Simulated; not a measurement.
**TlBiS2 (R-3m), stationary points along a deformation path**

Theory: DFT PBEsol, scalar-relativistic, plane waves, PAW. Cutoff 420 eV, Γ-centred 12×12×12 k-points, Gaussian smearing of 0.03 eV. Spin–orbit coupling is left out, which matters for the heavy elements here. No spin polarisation. Energies are free energies at this smearing, counted from the undisturbed cell; pressure is positive in compression.

Zero of the scan (as given, not relaxed at this level; it stands at -0.6 GPa):

```
Tl Bi S
1.0
     2.05205    1.18475    7.29067
    -2.05205    1.18475    7.29067
     0.00000   -2.36950    7.29067
Tl Bi S
1 1 2
Direct
  0.50000 0.50000 0.50000
  0.00000 0.00000 0.00000
  0.26240 0.26240 0.26240
  0.73760 0.73760 0.73760
```

At fixed volume and fractional coordinates, lengths along (0.000, 0.000, 1.000) are scaled against those across it; ρ is that ratio over its starting value. V = 26.587 Å³/atom. Δσ is the stress along the axis less the mean stress across it (compression positive).

| ρ | ΔE (meV/atom) | Δσ (GPa) | space group |
| --- | --- | --- | --- |
| 0.850 | 43.5 | 4.33 | R-3m |
| 0.920 | 12.8 | 2.58 | R-3m |
| 1.000 | 0.0 | 0.07 | R-3m |
| 1.100 | 18.8 | -3.80 | R-3m |
| 1.200 | 75.3 | -7.94 | R-3m |

How does the stress give the slope of the energy, and where is the energy stationary?

Along the path d ln(length) is 2/3 d ln ρ on the axis and −1/3 d ln ρ across it, so dE/d ln ρ = −(2/3) V Δσ: the energy falls with ρ where Δσ is positive. Δσ vanishes or changes sign between ρ = 1.000 and 1.100, a minimum (near 1.00 by linear interpolation). Pairs of stationary points between two samples would go unseen, and could change a minimum read from distant neighbours into a maximum.

Integrate that slope from ρ = 1 to 0.850 by the trapezoid rule.

With V/N in Å³ and 1 eV/Å³ = 160.2 GPa the slopes at ρ = 1.000, 0.920, 0.850 are -7, -286, -479 meV/atom per unit of ln ρ. The steps add 12.2 + 30.3 = 42.5 meV/atom, against 43.5 from the energies; the trapezoid rule misses the curvature of the slope within each step.

Forces appear on the atoms along this scan, and letting them relax would lower the energy and soften the response. The gap closes along the scan, which can put kinks into the curve.

Cost: 5 of the runs behind this (PBEsol single point; inputs of 4 atoms) needed 6.2 to 7.2 s of wall time each (median 6.5 s), on one thread (processor not recorded). The program was a development build.
